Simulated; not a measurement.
**Ba4Ta2O9: field gradients at two levels of theory**

Cell: a structure deposited in the COD, ions relaxed with PBE at fixed cell.

Space group P6_3/m (No. 176); a = 6.1885, c = 16.1277 Å, γ = 120.00°.

| site | Wyckoff | site symmetry | x | y | z |
| --- | --- | --- | --- | --- | --- |
| Ba1 | 2a | -6.. | 0.0000 | 0.0000 | 0.2500 |
| Ba3 | 4f | 3.. | 0.3333 | 0.6667 | 0.1311 |
| Ba7 | 2b | -3.. | 0.0000 | 0.0000 | 0.0000 |
| Ta | 4f | 3.. | 0.3333 | 0.6667 | 0.8427 |
| O13 | 6h | m.. | 0.5856 | 0.0496 | 0.2500 |
| O19 | 12i | 1 | 0.7389 | 0.6383 | 0.1048 |

One atom of each set is listed.

First run. Level of theory: DFT, PBE, plane waves and PAW, scalar-relativistic, 420 eV cutoff, Γ-centred 4×4×2 k-points, Fermi–Dirac smearing 0.02 eV.

| site | V_zz (10²¹ V/m²) | η |
| --- | --- | --- |
| Ba1 | 7.82 | 0.00 |
| Ba3 | 15.75 | 0.00 |
| Ba7 | -11.56 | 0.00 |
| Ta | 17.72 | 0.00 |
| O13 | 3.01 | 0.96 |
| O19 | -1.21 | 0.83 |

Second run. The same atoms and settings, except that the functional is r2SCAN and the cutoff is 500 eV.

Question: Given the first result, estimate the second.

Answer: 

```csv
site,V_zz,η,change of V_zz
Ba1,8.07,0.00,+0.25
Ba3,16.19,0.00,+0.44
Ba7,-11.83,0.00,-0.27
Ta,17.72,0.00,0.00
O13,3.07,0.99,+0.06
O19,1.18,0.96,–
```

The largest change of V_zz along a kept axis is on Ba3, from 15.75 to 16.19. In per cent, |V_zz| changes by +2 to +3 on Ba, 0 on Ta, +2 on O (all sites that start above 0.5, bar those whose gradient vanishes or changes sign or whose main axis turns by over 40°). On O19 the largest principal value lies along another axis in the second run, so the two V_zz can't be compared directly.

Without spin–orbit coupling the gradients at and beside Ta can be off by some per cent, at some sites by more. With these PAW files V_zz is typically within 2 to 3 % of all-electron values, but misses above 10 % occur on Ta.
For the second run: The largest force is 0.4 eV/Å, so the atoms aren't at the calculated equilibrium and relaxing them would move these values.

Run times: of two timed runs behind this (inputs of 30 atoms), the shorter took 2 min of wall time and the longer 4.7 min, on one thread of Intel Xeon Platinum 8259CL (Skylake/Cascade Lake). Launch command: `dft run input.yaml --threads 1 --pin off --max-ram 3072MiB --backend cpu --events-out ev --progress --plain --runs-dir out`. The hosts were shared with other jobs. The program was a development build.
